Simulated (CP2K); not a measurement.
# BiTeBr (P3m1) in CP2K: further runs, part 3 of 3

CP2K 2026.2. Earlier steps stand in the parts before.

**5. Band structure, r2SCAN**

bitebr_bands.inp reads:

```
&GLOBAL
  PROJECT bitebr_bands
  RUN_TYPE ENERGY_FORCE
  PRINT_LEVEL LOW
&END GLOBAL
&FORCE_EVAL
  METHOD QS
  STRESS_TENSOR ANALYTICAL
  &DFT
    BASIS_SET_FILE_NAME BASIS_MOLOPT_UZH
    POTENTIAL_FILE_NAME POTENTIAL_UZH
    &MGRID
      CUTOFF 675
      REL_CUTOFF 60
      NGRIDS 4
    &END MGRID
    &QS
      METHOD GPW
      EPS_DEFAULT 1.0E-9
    &END QS
    &KPOINTS
      SCHEME MONKHORST-PACK 7 7 4
      GAMMA_CENTERED T
      SYMMETRY T
      SYMMETRY_BACKEND SPGLIB
    &END KPOINTS
    &SCF
      SCF_GUESS ATOMIC
      EPS_SCF 1.0E-6
      MAX_SCF 100
      ADDED_MOS 12
      CHOLESKY OFF
      EPS_EIGVAL 1.0E-7
      &DIAGONALIZATION ON
        ALGORITHM STANDARD
      &END DIAGONALIZATION
      &MIXING ON
        METHOD BROYDEN_MIXING
        ALPHA 0.4
        BETA 1.5
        NBUFFER 8
      &END MIXING
      &SMEAR ON
        METHOD FERMI_DIRAC
        ELECTRONIC_TEMPERATURE [K] 580.226
      &END SMEAR
    &END SCF
    &XC
      &XC_FUNCTIONAL
        &MGGA_X_R2SCAN
        &END MGGA_X_R2SCAN
        &MGGA_C_R2SCAN
        &END MGGA_C_R2SCAN
      &END XC_FUNCTIONAL
    &END XC
    &PRINT
      &KPOINTS ON
      &END KPOINTS
      &MULLIKEN ON
      &END MULLIKEN
      &MO ON
        ENERGIES T
        OCCUPATION_NUMBERS T
        &EACH
          QS_SCF 0
        &END EACH
        ADD_LAST NUMERIC
      &END MO
      &LOWDIN ON
      &END LOWDIN
      &HIRSHFELD ON
        SHAPE_FUNCTION DENSITY
      &END HIRSHFELD
      &BAND_STRUCTURE
        FILE_NAME bands.bs
        ADDED_MOS 2
        &KPOINT_SET
          UNITS B_VECTOR
          NPOINTS 6
          SPECIAL_POINT GAMMA 0.00000000 0.00000000 0.00000000
          SPECIAL_POINT M 0.50000000 0.00000000 0.00000000
          SPECIAL_POINT K 0.33333333 0.33333333 0.00000000
          SPECIAL_POINT GAMMA 0.00000000 0.00000000 0.00000000
          SPECIAL_POINT A 0.00000000 0.00000000 0.50000000
          SPECIAL_POINT L 0.50000000 0.00000000 0.50000000
          SPECIAL_POINT H 0.33333333 0.33333333 0.50000000
          SPECIAL_POINT A 0.00000000 0.00000000 0.50000000
        &END KPOINT_SET
        &KPOINT_SET
          UNITS B_VECTOR
          NPOINTS 6
          SPECIAL_POINT L 0.50000000 0.00000000 0.50000000
          SPECIAL_POINT M 0.50000000 0.00000000 0.00000000
        &END KPOINT_SET
        &KPOINT_SET
          UNITS B_VECTOR
          NPOINTS 6
          SPECIAL_POINT K 0.33333333 0.33333333 0.00000000
          SPECIAL_POINT H 0.33333333 0.33333333 0.50000000
        &END KPOINT_SET
      &END BAND_STRUCTURE
    &END PRINT
  &END DFT
  &SUBSYS
    &CELL
      ABC 4.3096251506 4.3096251506 6.8077732200
      ALPHA_BETA_GAMMA 90.0000000000 90.0000000000 120.0000000001
      PERIODIC XYZ
    &END CELL
    &COORD
      SCALED
      Bi  0.0000000000 0.0000000000 0.0061479500
      Te  0.3333333333 0.6666666667 0.2609319900
      Br  0.6666666667 0.3333333333 0.7329200600
    &END COORD
    &KIND Bi
      BASIS_SET TZVP-MOLOPT-SCAN-GTH-q5
      POTENTIAL GTH-SCAN-q5
    &END KIND
    &KIND Te
      BASIS_SET TZVP-MOLOPT-SCAN-GTH-q6
      POTENTIAL GTH-SCAN-q6
    &END KIND
    &KIND Br
      BASIS_SET TZVP-MOLOPT-SCAN-GTH-q7
      POTENTIAL GTH-SCAN-q7
    &END KIND
    &PRINT
      &ATOMIC_COORDINATES ON
      &END ATOMIC_COORDINATES
      &CELL ON
      &END CELL
      &SYMMETRY ON
      &END SYMMETRY
    &END PRINT
  &END SUBSYS
  &PRINT
    &FORCES ON
    &END FORCES
    &STRESS_TENSOR ON
    &END STRESS_TENSOR
  &END PRINT
&END FORCE_EVAL
```

Potentials or basis: POTENTIAL_UZH Bi GTH-SCAN-q5, Te GTH-SCAN-q6, Br GTH-SCAN-q7; TZVP-MOLOPT-SCAN-GTH basis.

Started as:

```sh
OMP_NUM_THREADS=1 cp2k.psmp -i bitebr_bands.inp -o bitebr_bands.out
```

Run time: 87 s. Hardware: 1 thread of Arm Neoverse V1, shared host; peak memory 0.55 GiB.

It converged, with:

```
Free energy             : -740.8101 eV
Pressure                : -0.5 GPa
Largest force           : 0.081 eV/Å
Band gap on the k mesh  : 1.50 eV, direct
Band gap along the path : 1.48 eV, indirect (least direct gap 1.50 eV)
Mulliken charges        : Bi +0.64; Te -0.22; Br -0.43 e
Hirshfeld charges       : Bi +0.27; Te -0.08; Br -0.19 e
```

Forces in eV/Å, atoms in the order of the input:
```
Bi   0.000  0.000  0.049
Te   0.000  0.000 -0.081
Br   0.000  0.000  0.032
```

Levels at the corners of the path, in eV from the valence-band top:
```tsv
point	band 7	band 8	band 9	band 10	band 11	band 12
Γ	-0.76	-0.76	-0.75	1.85	2.55	2.55
M	-2.07	-1.19	-0.69	2.22	3.23	4.25
K	-2.25	-1.82	-1.05	3.51	4.21	4.23
Γ	-0.76	-0.76	-0.75	1.85	2.55	2.55
A	-0.69	-0.69	-0.02	1.48	2.36	2.36
L	-1.56	-1.48	-1.23	2.85	3.21	3.66
H	-1.47	-1.00	-0.49	2.51	3.39	3.81
A	-0.69	-0.69	-0.02	1.48	2.36	2.36
L	-1.56	-1.48	-1.23	2.85	3.21	3.66
M	-2.07	-1.19	-0.69	2.22	3.23	4.25
K	-2.25	-1.82	-1.05	3.51	4.21	4.23
H	-1.47	-1.00	-0.49	2.51	3.39	3.81
```

Caveat: Mulliken charges move with the basis; spin-orbit coupling is left out, which as a rule narrows the gap of such compounds by several tenths of an eV; the basis of atomic orbitals isn't converged, which shifts pressures, moduli and gaps.

**6. Band structure, TB-mBJ**

Edit bitebr_bands.inp of step 5 so:

```diff
@@ -2,3 +2,3 @@
   PROJECT bitebr_bands
-  RUN_TYPE ENERGY_FORCE
+  RUN_TYPE ENERGY
   PRINT_LEVEL LOW
@@ -7,3 +7,2 @@
   METHOD QS
-  STRESS_TENSOR ANALYTICAL
   &DFT
@@ -18,3 +17,3 @@
       METHOD GPW
-      EPS_DEFAULT 1.0E-9
+      EPS_DEFAULT 1.0E-10
     &END QS
@@ -49,6 +48,6 @@
       &XC_FUNCTIONAL
-        &MGGA_X_R2SCAN
-        &END MGGA_X_R2SCAN
-        &MGGA_C_R2SCAN
-        &END MGGA_C_R2SCAN
+        &MGGA_X_TB09
+        &END MGGA_X_TB09
+        &LDA_C_PW
+        &END LDA_C_PW
       &END XC_FUNCTIONAL
@@ -68,7 +67,2 @@
       &END MO
-      &LOWDIN ON
-      &END LOWDIN
-      &HIRSHFELD ON
-        SHAPE_FUNCTION DENSITY
-      &END HIRSHFELD
       &BAND_STRUCTURE
@@ -78,3 +72,3 @@
           UNITS B_VECTOR
-          NPOINTS 6
+          NPOINTS 10
           SPECIAL_POINT GAMMA 0.00000000 0.00000000 0.00000000
@@ -90,3 +84,3 @@
           UNITS B_VECTOR
-          NPOINTS 6
+          NPOINTS 10
           SPECIAL_POINT L 0.50000000 0.00000000 0.50000000
@@ -96,3 +90,3 @@
           UNITS B_VECTOR
-          NPOINTS 6
+          NPOINTS 10
           SPECIAL_POINT K 0.33333333 0.33333333 0.00000000
@@ -105,4 +99,5 @@
     &CELL
-      ABC 4.3096251506 4.3096251506 6.8077732200
-      ALPHA_BETA_GAMMA 90.0000000000 90.0000000000 120.0000000001
+      A 4.3096251506 0.0000000000 0.0000000000
+      B -2.1548125753 3.7322448612 0.0000000000
+      C 0.0000000000 0.0000000000 6.8077732200
       PERIODIC XYZ
@@ -110,18 +105,17 @@
     &COORD
-      SCALED
-      Bi  0.0000000000 0.0000000000 0.0061479500
-      Te  0.3333333333 0.6666666667 0.2609319900
-      Br  0.6666666667 0.3333333333 0.7329200600
+      Bi  0.0000000000 0.0000000000 0.0418538494
+      Te  -0.0000000002 2.4881632409 1.7763658138
+      Br  2.1548125755 1.2440816203 4.9895535569
     &END COORD
     &KIND Bi
-      BASIS_SET TZVP-MOLOPT-SCAN-GTH-q5
-      POTENTIAL GTH-SCAN-q5
+      BASIS_SET TZVP-MOLOPT-PBE-GTH-q5
+      POTENTIAL GTH-PBE-q5
     &END KIND
     &KIND Te
-      BASIS_SET TZVP-MOLOPT-SCAN-GTH-q6
-      POTENTIAL GTH-SCAN-q6
+      BASIS_SET TZVP-MOLOPT-PBE-GTH-q6
+      POTENTIAL GTH-PBE-q6
     &END KIND
     &KIND Br
-      BASIS_SET TZVP-MOLOPT-SCAN-GTH-q7
-      POTENTIAL GTH-SCAN-q7
+      BASIS_SET TZVP-MOLOPT-PBE-GTH-q7
+      POTENTIAL GTH-PBE-q7
     &END KIND
@@ -132,4 +126,2 @@
       &END CELL
-      &SYMMETRY ON
-      &END SYMMETRY
     &END PRINT
@@ -139,4 +131,2 @@
     &END FORCES
-    &STRESS_TENSOR ON
-    &END STRESS_TENSOR
   &END PRINT
```

Potentials or basis: POTENTIAL_UZH Bi GTH-PBE-q5, Te GTH-PBE-q6, Br GTH-PBE-q7; TZVP-MOLOPT-PBE-GTH basis.

Started as:

```sh
OMP_NUM_THREADS=1 cp2k.psmp -i bitebr_bands.inp -o bitebr_bands.out
```

Wall time 2.3 min (1 thread of Arm Neoverse V1, shared host); peak memory 0.55 GiB.

The run converged. Its results:

```yaml
Band_gap_on_the_k_mesh: 1.55 eV, direct
Band_gap_along_the_path: 1.51 eV, indirect (least direct gap 1.55 eV)
Mulliken_charges: Bi +0.75; Te -0.25; Br -0.50 e
```

Levels at the corners of the path, in eV from the valence-band top:
```
point  band 7  band 8  band 9  band 10  band 11  band 12
    Γ   -0.68   -0.67   -0.67     1.83     2.62     2.62
    M   -2.04   -1.15   -0.70     2.20     3.26     4.22
    K   -2.23   -1.76   -1.08     3.50     4.23     4.23
    Γ   -0.68   -0.67   -0.67     1.83     2.62     2.62
    A   -0.61   -0.61   -0.04     1.51     2.43     2.43
    L   -1.51   -1.42   -1.24     2.79     3.16     3.70
    H   -1.47   -0.98   -0.54     2.48     3.37     3.82
    A   -0.61   -0.61   -0.04     1.51     2.43     2.43
    L   -1.51   -1.42   -1.24     2.79     3.16     3.70
    M   -2.04   -1.15   -0.70     2.20     3.26     4.22
    K   -2.23   -1.76   -1.08     3.50     4.23     4.23
    H   -1.47   -0.98   -0.54     2.48     3.37     3.82
```

Caveat: Mulliken charges move with the basis; this is a model potential without an energy functional, so only levels have meaning; the potentials were made for another functional, which shifts forces and pressure; spin-orbit coupling is left out, which as a rule narrows the gap of such compounds by several tenths of an eV; the basis of atomic orbitals isn't converged, which shifts pressures, moduli and gaps.

**7. The runs side by side**

| level | potentials or basis | smearing | EPS_DEFAULT | NGRIDS | points a segment of the path (NPOINTS) | bands added on the path | CUTOFF of the grids | gap on the mesh (eV) | pressure (GPa) | largest force (eV/Å) |
| --- | --- | --- | --- | --- | --- | --- | --- | --- | --- | --- |
| PBE | POTENTIAL_UZH Bi GTH-PBE-q5, Te GTH-PBE-q6, Br GTH-PBE-q7; TZVP-MOLOPT-PBE-GTH basis | fermi-dirac 0.0259 eV | 1.0E-9 | 4 | 8 | 4 | 450 Ry | 1.28 | 1.4 | 0.31 |
| LDA | GTH_POTENTIALS Bi GTH-PADE-q5, Te GTH-PADE-q6, Br GTH-PADE-q7; TZVP-MOLOPT-PBE-GTH basis | fermi-dirac 0.05 eV | 1.0E-9 | 4 | 10 | 6 | 450 Ry | 1.16 | -2.0 | 0.10 |
| PBEsol | POTENTIAL_UZH Bi GTH-PBE-q5, Te GTH-PBE-q6, Br GTH-PBE-q7; TZVP-MOLOPT-PBE-GTH basis | fermi-dirac 0.0259 eV | 1.0E-9 | 5 | 8 | 6 | 450 Ry | 1.21 | 0.3 | 0.35 |
| r2SCAN | POTENTIAL_UZH Bi GTH-SCAN-q5, Te GTH-SCAN-q6, Br GTH-SCAN-q7; TZVP-MOLOPT-SCAN-GTH basis | fermi-dirac 0.05 eV | 1.0E-9 | 4 | 6 | 2 | 675 Ry | 1.50 | -0.5 | 0.08 |
| TB-mBJ | POTENTIAL_UZH Bi GTH-PBE-q5, Te GTH-PBE-q6, Br GTH-PBE-q7; TZVP-MOLOPT-PBE-GTH basis | fermi-dirac 0.05 eV | 1.0E-10 | 4 | 10 | 2 | 675 Ry | 1.55 | - | - |

Alike in all rows: task band structure; no spin polarisation; cell as given; k mesh 7 × 7 × 4.

Caveats: spin-orbit coupling is left out, which as a rule narrows the gap of such compounds by several tenths of an eV; the basis of atomic orbitals isn't converged, which shifts pressures, moduli and gaps; this functional lacks dispersion, which binds the layers, so the pressure and a relaxed spacing across them are unreliable (some runs); the potentials were made for another functional, which shifts forces and pressure (some runs); this is a model potential without an energy functional, so only levels have meaning (some runs).

Total energies depend on the potentials used, so only differences within one code and one set of settings carry meaning.

**8. Against experiment**

Step 2. Against the measured gap of BiTeBr, 0.6 eV (optical; quoted in “Strongly spin-orbit coupled two-dimensional electron gas emerging near the surface of polar semiconductors”, 2012, arxiv:1212.1552), the calculated 1.23 eV is off by +0.63 eV. Spin-orbit coupling on Bi, Br, Te is left out. The value is that of PBE in an atomic basis (POTENTIAL_UZH Bi GTH-PBE-q5, Te GTH-PBE-q6, Br GTH-PBE-q7; TZVP-MOLOPT-PBE-GTH basis), whose error adds to the functional's,, without temperature or zero-point motion. The cell is a database's relaxed one, not the measured one, which moves gaps too.

Step 3. Measured gap of BiTeBr: 0.6 eV (optical; quoted in “Strongly spin-orbit coupled two-dimensional electron gas emerging near the surface of polar semiconductors”, 2012, arxiv:1212.1552). This calculation gives 1.11 eV (+0.51 eV). Spin-orbit coupling on Bi, Br, Te is left out. The value is that of LDA in an atomic basis (GTH_POTENTIALS Bi GTH-PADE-q5, Te GTH-PADE-q6, Br GTH-PADE-q7; TZVP-MOLOPT-PBE-GTH basis), whose error adds to the functional's,, without temperature or zero-point motion. The cell is a database's relaxed one, not the measured one, which moves gaps too.

Step 5. Measured gap of BiTeBr: 0.6 eV (optical; quoted in “Strongly spin-orbit coupled two-dimensional electron gas emerging near the surface of polar semiconductors”, 2012, arxiv:1212.1552). This calculation gives 1.48 eV (+0.88 eV). Spin-orbit coupling on Bi, Br, Te is left out. The value is that of r2SCAN in an atomic basis (POTENTIAL_UZH Bi GTH-SCAN-q5, Te GTH-SCAN-q6, Br GTH-SCAN-q7; TZVP-MOLOPT-SCAN-GTH basis), whose error adds to the functional's,, without temperature or zero-point motion. The cell is a database's relaxed one, not the measured one, which moves gaps too.

Step 6. Measured gap of BiTeBr: 0.6 eV (optical; quoted in “Strongly spin-orbit coupled two-dimensional electron gas emerging near the surface of polar semiconductors”, 2012, arxiv:1212.1552). This calculation gives 1.51 eV (+0.91 eV). Spin-orbit coupling on Bi, Br, Te is left out. The value is that of TB-mBJ in an atomic basis (POTENTIAL_UZH Bi GTH-PBE-q5, Te GTH-PBE-q6, Br GTH-PBE-q7; TZVP-MOLOPT-PBE-GTH basis), whose error adds to the functional's,, without temperature or zero-point motion. The cell is a database's relaxed one, not the measured one, which moves gaps too.
